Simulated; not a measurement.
The elements of this relaxed trial crystal are hidden behind letters.

```
lattice vectors (Å)
   3.7693    0.0000    0.0000
  -1.8847    3.2643    0.0000
   0.0000    0.0000    8.6681
fractional positions
X 0.0000 0.0000 0.1449
Z 0.6667 0.3333 0.8937
Q 0.0000 0.0000 0.7581
Q 0.0000 0.0000 0.4810
```

Computed with an electronic-structure code, DFT PBE, scalar-relativistic, plane waves, PAW. The final run on the 4-atom cell used 420 eV, a Γ-centred 12×12×6 mesh, 0.10 eV smearing and no spin polarisation.

- Space group: P3m1 (No. 156)
- Conventional cell: a = 3.769 Å, c = 8.668 Å
- Volume per atom: 26.66 Å³
- Density: 5.21 g/cm³
- Energy over the elements: +0.26 eV/atom
- Gap on the 12×12×6 mesh of the 4-atom cell: 0 eV (a metal)

Energies are uncorrected and count from the elements' standard states at the same level.

Task: X is a p-block element of period 5, Z is a p-block element of period 4 and Q is a p-block element of period 4. Which elements are they?

Result: X = In, Z = Ga, Q = As, so the formula is InGaAs2. Density times volume gives a mean mass of 5.21 × 26.66/1.6605 = 83.6 u per atom, and this set has 83.6 u. In is surrounded by 1 As at 2.91 Å, 3 Ga at 3.08 Å, 1 As at 3.35 Å and 6 In at 3.77 Å; Ga has 3 As at 2.47 Å and 3 In at 3.08 Å; around As on its first site lie 1 As at 2.40 Å, 3 Ga at 2.47 Å and 1 In at 3.35 Å; 1 more site not described. Other sets within the hints have nearly the same mass, so mass alone doesn't settle it; this one was computed.

Symmetry constrained the relaxation, so the result can be a saddle point. Another cell of InGaAs2 relaxed alike, in P-4m2 (a Materials Project cell), lies 0.53 eV/atom lower, so this cell isn't the stable form at this level.

Wall times with 4 atoms in the input, where recorded: PBE single point, 5.1 s; PBE cell relaxation (3 runs), 85 s to 4.8 min each. They ran on one thread of Intel Xeon Platinum 8259CL (Skylake/Cascade Lake). Launch command: `dft run input.yaml --threads 1 --pin off --max-ram 2560MiB --backend cpu --events-out ev --progress --plain --runs-dir out`. Each time covers all that its run computed. The hosts were shared with other jobs. The program was a development build.
